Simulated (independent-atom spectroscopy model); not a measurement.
# Microprobe k-ratios of CdSnO₃

Material: CdSnO₃, density 7.073 g/cm³ (from a DFT-relaxed cell). Simulated microprobe data: single-scattering Monte Carlo (8000 tracks, Dirac elastic cross sections, Joy-Luo stopping), k-ratios against notional pure-element standards, absorption on the way out, no fluorescence or Coster-Kronig feeding. H to Be give no line. Absorption of lines under 1 keV comes from tables that are poor there, so their k-ratios are uncertain by tens of per cent; lines near an edge of the matrix are ill-defined too.

Beam 15 keV at normal incidence, take-off angle 40°.

```csv
line,mass share (%),k-ratio,k / mass fraction,escaping fraction,mean depth (nm)
Cd Lα,40.3,0.379,0.94,0.89,220
Sn Lα,42.5,0.398,0.94,0.92,220
O Kα,17.2,0.0617,0.36,0.19,270
```

Run: 0.65 s of CPU time on 1 thread of Intel(R) Xeon(R) Processor @ 2.60GHz (shared host), peak memory 0.87 GiB. The time includes the standards where they had not yet been cached.
